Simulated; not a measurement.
Space group Pm-3m (No. 221). a = 3.231 Å, b = 3.231 Å, c = 3.231 Å, α = 90.00°, β = 90.00°, γ = 90.00°
| atom | site | symmetry | x | y | z |
| --- | --- | --- | --- | --- | --- |
| Hf | 1a | m-3m | 0.0000 | 0.0000 | 0.0000 |
| Ru | 1b | m-3m | 0.5000 | 0.5000 | 0.5000 |

Equation of state of this HfRu structure (not necessarily the ground state), with shape and atoms relaxed at each volume where symmetry leaves them free. It has no gap at any of these volumes. These are results of DFT r2SCAN, scalar-relativistic, plane waves, PAW, not measurements.

Cutoff 500 eV; k points 14×14×14 on the computed 2-atom cell (Γ-centred); Gaussian smearing, width 0.10 eV; no spin polarisation.

```json
{"V (Å³/atom)": "14.839", "E − E(largest V) (meV/atom)": "100.48", "P (GPa)": "34.30"}
{"V (Å³/atom)": "15.345", "E − E(largest V) (meV/atom)": "9.86", "P (GPa)": "23.54"}
{"V (Å³/atom)": "15.851", "E − E(largest V) (meV/atom)": "-49.77", "P (GPa)": "14.48"}
{"V (Å³/atom)": "16.356", "E − E(largest V) (meV/atom)": "-82.99", "P (GPa)": "6.70"}
{"V (Å³/atom)": "16.862", "E − E(largest V) (meV/atom)": "-93.41", "P (GPa)": "-0.02"}
{"V (Å³/atom)": "17.368", "E − E(largest V) (meV/atom)": "-84.03", "P (GPa)": "-5.83"}
{"V (Å³/atom)": "17.874", "E − E(largest V) (meV/atom)": "-57.55", "P (GPa)": "-10.81"}
{"V (Å³/atom)": "18.548", "E − E(largest V) (meV/atom)": "0.00", "P (GPa)": "-16.34"}
```

Problem. Fit a third-order Birch–Murnaghan equation to E(V).

Solution. V0 = 16.86 Å³/atom, B0 = 208 GPa, B0' = 3.9.

Spin-orbit coupling is left out, which matters for the bands of heavy elements.

Wall times with 2 atoms in the input, where recorded: r2SCAN single point (7 runs), 10 to 15 s each; r2SCAN cell relaxation, 44 s. They ran on one thread of Arm Neoverse V2. Launch command: `dft run input.yaml --threads 1 --pin off --max-ram 2560MiB --backend cpu --events-out ev --progress --plain --runs-dir out`. Each time covers all that its run computed. The hosts were shared, so the times are rough. The program was a development build.
